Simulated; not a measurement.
# Sensitivity of the gradients in CuS to the input

Cell: a computed structure from the Materials Project (it need not be an observed phase), atoms as given.

```cif
data_CuS
_symmetry_space_group_name_H-M 'Cmcm'
_symmetry_Int_Tables_number 63
_cell_length_a 3.7541
_cell_length_b 6.5511
_cell_length_c 16.2929
_cell_angle_alpha 90.000
_cell_angle_beta 90.000
_cell_angle_gamma 90.000
loop_
_atom_site_label
_atom_site_type_symbol
_atom_site_symmetry_multiplicity
_atom_site_Wyckoff_symbol
_atom_site_fract_x
_atom_site_fract_y
_atom_site_fract_z
Cu1 Cu 8 f 0.5000 0.8380 0.1066
Cu4 Cu 4 c 0.5000 0.8640 0.7500
S7 S 8 f 0.5000 0.5042 0.0642
S8 S 4 c 0.5000 0.8048 0.2500
```

One atom of each set is listed; the run and its k-mesh use a cell of 12 atoms with edges of 3.78, 3.78, 16.29 Å.

Reference run. Method: Kohn–Sham DFT, PBE, plane waves and PAW, scalar-relativistic, collinear spin, 420 eV cutoff, Γ-centred 14×14×3 k-points, Fermi–Dirac smearing 0.05 eV. Start moments as typed (μB): 1 on each Cu, none on the rest.

(1) The input is changed as follows: `hamiltonian.xc`: pbe → revpbe. What happens to V_zz (10²¹ V/m²) and η?

## Answers

(1) 

```json
{"site": "Cu1", "V_zz reference": "0.42", "η reference": "0.05", "V_zz changed": "0.42", "η changed": "0.11"}
{"site": "Cu4", "V_zz reference": "4.48", "η reference": "0.08", "V_zz changed": "4.49", "η changed": "0.08"}
{"site": "S7", "V_zz reference": "19.25", "η reference": "0.02", "V_zz changed": "19.36", "η changed": "0.02"}
{"site": "S8", "V_zz reference": "1.15", "η reference": "0.31", "V_zz changed": "1.14", "η changed": "0.31"}
```

The largest change of V_zz is on S7, from 19.25 to 19.36. In per cent, |V_zz| changes by 0 on Cu, +1 on S (all sites that start above 2). SCF iterations: 18 and 19.

On the reference run: The run finds no gap above 0.1 eV (a metal, or nearly one), so the gradients can move by 10 % or more with the k-mesh. The start moments die out, and the run ends without spin.

Cost: of two timed runs behind this (inputs of 12 atoms), the shorter took 64 s of wall time and the longer 66 s, on 4 threads of Intel Xeon 6975P-C (Granite Rapids). Launch command: `dft run input.yaml --threads 4 --pin off --max-ram 10240MiB --backend cpu --events-out ev --progress --plain --runs-dir out`. The hosts were shared with other jobs. The program was a development build.
